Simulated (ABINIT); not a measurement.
# Cr2GeC (P6_3/mmc) in ABINIT: single point with PBE

Aim: the single point of Cr2GeC with PBE.

Everything below comes from runs of ABINIT 10.8.3 (patched build). Logs are shortened: lines on timing, memory, paths and dates and some standing lists are left out, and cuts for length are marked. The log counts tension as positive stress, the text compression.

## 1. The crystal as given

Symmetry: P6_3/mmc, No. 194, hexagonal system. The conventional cell has a = 2.982 Å, b = 2.982 Å, c = 12.217 Å, α = 90.00°, β = 90.00°, γ = 120.00°. Ge (site symmetry -6m2) has 6 Cr at 2.62 Å and 6 Ge at 2.98 Å as nearest neighbours. Around Cr (site symmetry 3m) lie 3 C at 2.03 Å. C (site symmetry -3m) has 6 Cr at 2.03 Å as nearest neighbours.

The cell comes from a database or a generator and needn't be the stable form of this composition.

## 2. Single point, PBE, collinear spin, ferromagnetic start

File run.abi:

```
# Pseudopotentials
pp_dirpath "./"
pseudos "Ge.GGA_PBE-JTH.xml, Cr.GGA_PBE-JTH.xml, C.GGA_PBE-JTH.xml"

# Structure
acell 3*1.0 Angstrom
rprim
     2.9820174295     0.0000000000     0.0000000000
    -1.4910087147     2.5825028484     0.0000000000
     0.0000000000     0.0000000000    12.2174298600
ntypat 3
znucl 32 24 6
natom 8
typat 1 1 2 2 2 2 3 3
xred
     0.3333333333     0.6666666667     0.7500000000
     0.6666666667     0.3333333333     0.2500000000
     0.6666666667     0.3333333333     0.9112248100
     0.3333333333     0.6666666667     0.0887751900
     0.3333333333     0.6666666667     0.4112248100
     0.6666666667     0.3333333333     0.5887751900
     0.0000000000     0.0000000000     0.0000000000
     0.0000000000     0.0000000000     0.5000000000

# Plane-wave basis
ecut 625.861884 eV
pawecutdg 45.0
pawxcdev 0

# k points
kptopt 1
ngkpt 10 10 3
nshiftk 1
shiftk 0.0 0.0 0.0

# Exchange and correlation
ixc 11

# Bands and occupations
nband 59
occopt 3
tsmear 0.05 eV

# Spin
nsppol 2
spinat
     0.0000000000     0.0000000000     0.0000000000
     0.0000000000     0.0000000000     0.0000000000
     0.0000000000     0.0000000000     5.0000000000
     0.0000000000     0.0000000000     5.0000000000
     0.0000000000     0.0000000000     5.0000000000
     0.0000000000     0.0000000000     5.0000000000
     0.0000000000     0.0000000000     0.0000000000
     0.0000000000     0.0000000000     0.0000000000

# SCF cycle
nstep 100
tolvrs 1.0e-9

# Output
iomode 3
prtwf 0
prteig 0
prtebands 0
enunit 1
prtden 1
prtvha 1
prtvclmb 1
prtpot 1
```

Potentials or basis: JTH PAW PBE v2.0.

Run with:

```sh
> mpirun --bind-to none -np 4 abinit run.abi > log 2>&1
```

run.abo:

```text
.Version 10.8.3 of ABINIT
 Symmetries : space group P6_3/m m c (#194); Bravais hP (primitive hexag.)
================================================================================
 Values of the parameters that define the memory need of the present run
     intxc =       0    ionmov =       0      iscf =      17    lmnmax =      18
     lnmax =       6     mgfft =     100  mpssoang =       3    mqgrid =    6972
     natom =       8  nloc_mem =       2    nspden =       2   nspinor =       1
    nsppol =       2      nsym =      24    n1xccc =       1    ntypat =       3
    occopt =       3   xclevel =       2
       mpw =        3381          nfft =       72900          nkpt =          28
Pmy_natom=         2
 PAW method is used; the additional fine FFT grid is defined by:
   mgfftf=       144    nfftf =    186624
================================================================================
================================================================================

--------------------------------------------------------------------------------
------------- Echo of variables that govern the present computation ------------
--------------------------------------------------------------------------------
 -outvars: echo values of preprocessed input variables --------
            acell      1.8897261259E+00  1.8897261259E+00  1.8897261259E+00 Bohr
              amu      7.26100000E+01  5.19961000E+01  1.20110000E+01
             ecut      2.30000000E+01 Hartree
           enunit           1
              ixc          11
         kptrlatt       10    0    0      0   10    0      0    0    3
          kptrlen      5.63519624E+01
            natom           8
            nband          59
            ngfft          27      27     100
          ngfftdg          36      36     144
             nkpt          28
           nspden           2
           nsppol           2
            nstep         100
             nsym          24
           ntypat           3
           occopt           3
        pawecutdg      4.50000000E+01 Hartree
         pawxcdev           0
        prtebands           0
           prteig           0
           prtpot           1
         prtvclmb           1
           prtvha           1
            prtwf           0
            rprim      2.9820174295E+00  0.0000000000E+00  0.0000000000E+00
                      -1.4910087147E+00  2.5825028484E+00  0.0000000000E+00
                       0.0000000000E+00  0.0000000000E+00  1.2217429860E+01
          spgroup         194
           spinat      0.0000000000E+00  0.0000000000E+00  0.0000000000E+00
                       0.0000000000E+00  0.0000000000E+00  0.0000000000E+00
                       0.0000000000E+00  0.0000000000E+00  5.0000000000E+00
                       0.0000000000E+00  0.0000000000E+00  5.0000000000E+00
                       0.0000000000E+00  0.0000000000E+00  5.0000000000E+00
                       0.0000000000E+00  0.0000000000E+00  5.0000000000E+00
                       0.0000000000E+00  0.0000000000E+00  0.0000000000E+00
                       0.0000000000E+00  0.0000000000E+00  0.0000000000E+00
           tolvrs      1.00000000E-09
           tsmear      1.83746611E-03 Hartree
[... 282 lines left out ...]
  15.43290   15.43290   16.27331
 prteigrs : prtvol=0 or 1, do not print more k-points.

--- !EnergyTerms
iteration_state     : {dtset: 1, }
comment             : Components of total free energy in Hartree
kinetic             :  7.87673516362669E+01
hartree             :  1.05211798001001E+02
xc                  : -2.71878933349562E+01
Ewald energy        : -3.81965278859982E+02
psp_core            :  2.27964231886260E+01
local_psp           : -3.26014799974448E+02
PAW spherical_terms : -2.39494788433916E+01
internal            : -5.52341878186884E+02
'-kT*entropy'       : -2.41047153500561E-03
total_energy        : -5.52344288658419E+02
total_energy_eV     : -1.50300537794459E+04
...

--- !EnergyTermsDC
iteration_state     : {dtset: 1, }
comment             : '"Double-counting" decomposition of free energy'
band_energy         : -4.87593288215576E+01
Ewald energy        : -3.81965278859982E+02
psp_core            :  2.27964231886260E+01
xc_dc               : -9.83361430294921E+01
PAW spherical_terms : -4.60775340989967E+01
internal            : -5.52341861621402E+02
'-kT*entropy'       : -2.41047153500561E-03
total_energy_dc     : -5.52344272092937E+02
total_energy_dc_eV  : -1.50300533286761E+04
...

--- !EnergyTermsWithPAWCore
iteration_state     : {dtset: 1, }
comment             : 'Components of total free energy, including PAW core contributions'
Total energy        : -8.47772284687318E+03
Total energy DC     : -8.47772283030770E+03
Total energy (eV)   : -2.30690590872644E+05
Total energy DC (eV): -2.30690590421874E+05
...

 Cartesian components of stress tensor (hartree/bohr^3)
  sigma(1 1)=  3.41792616E-04  sigma(3 2)=  0.00000000E+00
  sigma(2 2)=  3.41792618E-04  sigma(3 1)=  0.00000000E+00
  sigma(3 3)=  3.94030735E-04  sigma(2 1)= -7.01756848E-13

-Cartesian components of stress tensor (GPa)         [Pressure= -1.0568E+01 GPa]
- sigma(1 1)=  1.00558859E+01  sigma(3 2)=  0.00000000E+00
- sigma(2 2)=  1.00558860E+01  sigma(3 1)=  0.00000000E+00
- sigma(3 3)=  1.15927845E+01  sigma(2 1)= -2.06463993E-08

== END DATASET(S) ==============================================================
================================================================================

 -outvars: echo values of variables after computation  --------
            acell      1.8897261259E+00  1.8897261259E+00  1.8897261259E+00 Bohr
           etotal     -5.5234427209E+02
            fcart      1.3737507410E-28 -1.4138499899E-28 -8.6736173799E-19
                      -2.4488600166E-28  7.9313536020E-29 -8.6736173799E-19
                       2.8072297751E-28  3.2759938788E-28  2.2163678010E-02
                       3.7628824645E-28  4.9312328913E-28 -2.2163678010E-02
                      -1.9710336719E-28 -5.0002011835E-28  2.2163678010E-02
                      -2.4488600166E-28 -1.9655963273E-28 -2.2163678010E-02
                      -5.3755463779E-29 -3.1035731483E-29 -8.6736173799E-19
                      -5.3755463779E-29 -3.1035731483E-29 -8.6736173799E-19
            rprim      2.9820174295E+00  0.0000000000E+00  0.0000000000E+00
                      -1.4910087147E+00  2.5825028484E+00  0.0000000000E+00
                       0.0000000000E+00  0.0000000000E+00  1.2217429860E+01
           strten      3.4179261572E-04  3.4179261783E-04  3.9403073464E-04
                       0.0000000000E+00  0.0000000000E+00 -7.0175684831E-13
           xangst      3.3333426439E-11  1.7216685656E+00  9.1630723950E+00
                       1.4910087148E+00  8.6083428280E-01  3.0543574650E+00
                       1.4910087148E+00  8.6083428280E-01  1.1132825203E+01
                       3.3333426439E-11  1.7216685656E+00  1.0846046571E+00
                       3.3333426439E-11  1.7216685656E+00  5.0241102729E+00
                       1.4910087148E+00  8.6083428280E-01  7.1933195871E+00
                       2.4830283076E-16  4.7785902058E-17  1.3564071932E-15
                       2.4830283076E-16  4.7785902058E-17  6.1087149300E+00
             xred      3.3333333333E-01  6.6666666667E-01  7.5000000000E-01
                       6.6666666667E-01  3.3333333333E-01  2.5000000000E-01
                       6.6666666667E-01  3.3333333333E-01  9.1122481000E-01
                       3.3333333333E-01  6.6666666667E-01  8.8775190000E-02
                       3.3333333333E-01  6.6666666667E-01  4.1122481000E-01
                       6.6666666667E-01  3.3333333333E-01  5.8877519000E-01
                       9.2518585385E-17  1.8503717077E-17  1.1102230246E-16
                       9.2518585385E-17  1.8503717077E-17  5.0000000000E-01
 Calculation completed.
```

Run time: 7.8 min. Hardware: 4 MPI ranks of Arm Neoverse V1, shared host; peak memory 1 GiB.

Results:

- Free energy: -15030.0533 eV
- Pressure: -10.6 GPa
- Largest force: 1.140 eV/Å
- Band gap on the k mesh: none (metal or under the smearing width)
- Net moment: 3.12 μB per cell
- Site moments: Ge -0.02; Cr +0.77; C -0.05 μB
- Valence electrons inside the program's atomic spheres: Ge 12.36; Cr 12.17; C 2.44

Forces on the atoms (eV/Å):
```
Ge   0.000  0.000  0.000
Ge   0.000  0.000  0.000
Cr   0.000  0.000  1.140
Cr   0.000  0.000 -1.140
Cr   0.000  0.000  1.140
Cr   0.000  0.000 -1.140
C    0.000  0.000  0.000
C    0.000  0.000  0.000
```

Stress tensor (GPa, compression positive):
```
-10.06   0.00   0.00
  0.00 -10.06   0.00
  0.00   0.00 -11.59
```

Caveat: the moment fell far below its start of 5 μB, so a state of higher moment may lie lower in energy; forces of over 1 eV/Å show positions far from the minimum, so gaps and moduli don't describe the material at rest.

## 3. The reference run

An earlier run on the cell as given: functional PBE; potentials or basis JTH PAW PBE v2.0; cutoff 626 eV; k mesh 10 × 10 × 3; occupations fermi-dirac, width 0.05 eV; collinear spin, ferromagnetic start; starting moments [0.0, 0.0, 3.0, 3.0, 3.0, 3.0, 0.0, 0.0] μB.

- Pressure: -10.6 GPa
- Largest force: 1.140 eV/Å
- Band gap on the k mesh: none (metal or under the smearing width)
- Net moment: 3.12 μB per cell
- Site moments: Ge -0.02; Cr +0.77; C -0.05 μB
- Valence electrons inside the program's atomic spheres: Ge 12.36; Cr 12.17; C 2.44
